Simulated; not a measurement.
Li2S:

```
S Li
1.0
     0.00000    2.84450    2.84450
     2.84450    0.00000    2.84450
     2.84450    2.84450    0.00000
S Li
1 2
Direct
  0.00000 0.00000 0.00000
  0.75000 0.75000 0.75000
  0.25000 0.25000 0.25000
```

```yaml
Program: an electronic-structure code
Task: relaxation of cell and atoms
Functional: revPBE
Dispersion: D3(BJ)
Potentials_or_basis: built-in PAW
Cutoff: "420 eV (not typed: the program's choice for these potentials)"
k_mesh: 8 × 8 × 8
Occupations: fermi-dirac, width 0.05 eV
Spin: no spin polarisation
```

At the start: volume 15.34 Å³/atom.

Q: Where does the relaxation end?

A: It ends after 5 steps and the volume is 13.86 Å³/atom (-9.7 %); space group Fm-3m (No. 225, to 0.05 Å).

Step by step:
```csv
step,energy change (eV),largest force (eV/Å),volume (Å³)
1,0.0000,0.0000,46.03
2,-0.0525,0.0000,43.22
3,-0.0616,0.0000,41.30
4,-0.0619,0.0000,41.59
5,-0.0617,0.0000,41.59
```

Final structure:
```xyz
3
Lattice="0.0000 2.7499 2.7499 2.7499 0.0000 2.7499 2.7499 2.7499 0.0000" Properties=species:S:1:pos:R:3 pbc="T T T"
S     0.0000    0.0000    0.0000
Li    4.1248    4.1248    4.1248
Li    1.3749    1.3749    1.3749
```

Caveat: the plane-wave basis is chosen anew once the cell has moved, so the energies of steps on either side of that aren't comparable; the PAW data sets come from PBE, with cores solved anew for the run's functional, which leaves a small shift of forces and pressure.

The revPBE+D3(BJ) cell relaxation behind this (3 atoms in its input) needed 0.99 s of wall time on 2 threads of AMD EPYC 9R45 (Zen 5), with a peak memory of 0.38 GiB. Command: `dft run input.yaml --threads 2 --pin off --max-ram 5632MiB --backend cpu --events-out ev --progress --plain --runs-dir out`. The host was shared with other jobs. The program was a development build.
